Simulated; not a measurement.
**BaGe2: do energies and stresses tell the same story?**

All numbers below come from DFT PBEsol, scalar-relativistic, plane waves, PAW.

Plane waves to 420 eV, a k mesh through Γ of 10×10×10 on the computed 6-atom cell and Gaussian smearing (0.10 eV); no spin polarisation.

Relaxed cell: I4_1/amd, a = 4.718 Å, b = 4.718 Å, c = 14.610 Å, α = 90.00°, β = 90.00°, γ = 90.00°, 6 atoms in the primitive cell. Whether it is the stable form of this composition wasn't checked.

Energies at zero smearing and pressures from the stress tensor, at volumes with shape and atoms relaxed:
```json
{"V (Å³/atom)": "25.475", "E − E(first) (meV/atom)": "0.00", "P (GPa)": "3.17"}
{"V (Å³/atom)": "26.288", "E − E(first) (meV/atom)": "-11.61", "P (GPa)": "1.46"}
{"V (Å³/atom)": "27.101", "E − E(first) (meV/atom)": "-15.23", "P (GPa)": "0.00"}
{"V (Å³/atom)": "27.914", "E − E(first) (meV/atom)": "-11.99", "P (GPa)": "-1.24"}
{"V (Å³/atom)": "28.727", "E − E(first) (meV/atom)": "-2.91", "P (GPa)": "-2.30"}
```

Check P = −dE/dV between neighbouring volumes, and get the bulk modulus from the pressures alone.

With 1 eV/Å³ = 160.2 GPa:
```
middle V (Å³/atom)  −ΔE/ΔV (GPa) mean P (GPa)
            25.881         2.289         2.318
            26.695         0.713         0.733
            27.508        -0.639        -0.621
            28.321        -1.789        -1.774
```

The two differ by 0.03 GPa at most. The mean of two end pressures misses the average over a step by about ΔV² P″/12, up to 0.02 GPa here; with that taken off 0.01 GPa remains. Around V = 27.101 Å³/atom, the two neighbours give B = −V ΔP/ΔV = 27.101 × 2.71 / 1.626 = 45.1 GPa, against B0 = 44.8 GPa from the Birch–Murnaghan fit of the energies.

Wall times with 6 atoms in the input, where recorded: PBEsol fixed-volume relaxation (4 runs), 3 to 3.3 min each on one thread of Arm Neoverse V1; PBEsol cell relaxation, 3.5 min on one thread of Arm Neoverse V2; PBEsol single point, 4.6 min on one thread of Arm Neoverse V1. Launch command: `dft run input.yaml --threads 1 --pin off --max-ram 2560MiB --backend cpu --events-out ev --progress --plain --runs-dir out`. Each time covers all that its run computed. The hosts were shared, so the times are rough. The program was a development build.
